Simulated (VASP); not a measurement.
It takes space group Pm-3m (No. 221, cubic). Conventional cell: a = 3.076 Å, b = 3.076 Å, c = 3.076 Å, α = 90.00°, β = 90.00°, γ = 90.00°. Around Zn (site symmetry m-3m) lie 8 Ag at 2.66 Å. Ag (site symmetry m-3m) is surrounded by 8 Zn at 2.66 Å. 

| task | potentials or basis | cell | k mesh | cutoff (eV) | gap on the mesh (eV) | pressure (GPa) | relaxed volume (Å³/atom) |
| --- | --- | --- | --- | --- | --- | --- | --- |
| single point | VASP PAW LDA potentials, release 64 (Zn, Ag) | Pm-3m, 14.55 Å³/atom | 7 × 7 × 7 | 520 | none | 0.5 | - |
| single point | VASP PAW LDA potentials, release 64 (La, Ag) | Pm-3m, 25.64 Å³/atom | 6 × 6 × 6 | 520 | none | 0.1 | - |
| relaxation of cell and atoms | VASP PAW LDA potentials, release 64 (Sc_sv, Ag) | relaxed | 6 × 6 × 6 | 600 | none | 0.0 | 18.73 |
| relaxation of cell and atoms | VASP PAW LDA potentials, release 64 (La, Ag) | relaxed | 6 × 6 × 6 | 600 | none | 0.0 | 25.65 |
| single point | VASP PAW LDA potentials, release 64 (Sc_sv, Ag) | Pm-3m, 18.67 Å³/atom | 6 × 6 × 6 | 520 | none | (b) | - |
| relaxation of cell and atoms | VASP PAW LDA potentials, release 64 (Zn, Ag) | relaxed | 7 × 7 × 7 | 600 | none | -0.1 | (a) |

Alike in all rows: level LDA; no spin polarisation; smearing fermi-dirac 0.1 eV.

Task: Fill in the values left out.

Result: (a) 14.61; (b) 0.3.

A k mesh can miss the band edges, and the runs leave out spin-orbit coupling on Ag.

A gap of «none» marks a metal or a gap under the smearing width.

The runs don't all hold the same shells in valence.

Wall time of the runs with 2 atoms in the input: LDA single point (3 runs), 6.1 to 43 s each; LDA cell relaxation (3 runs), 29 s to 1.7 min each. They ran on one MPI rank of Intel Xeon Platinum 8259CL (Skylake/Cascade Lake). Launch command: `mpirun -np 1 vasp_std > vasp.out`. The times give a sense of scale, and aren't a controlled comparison. The hosts were shared, so the times are rough.
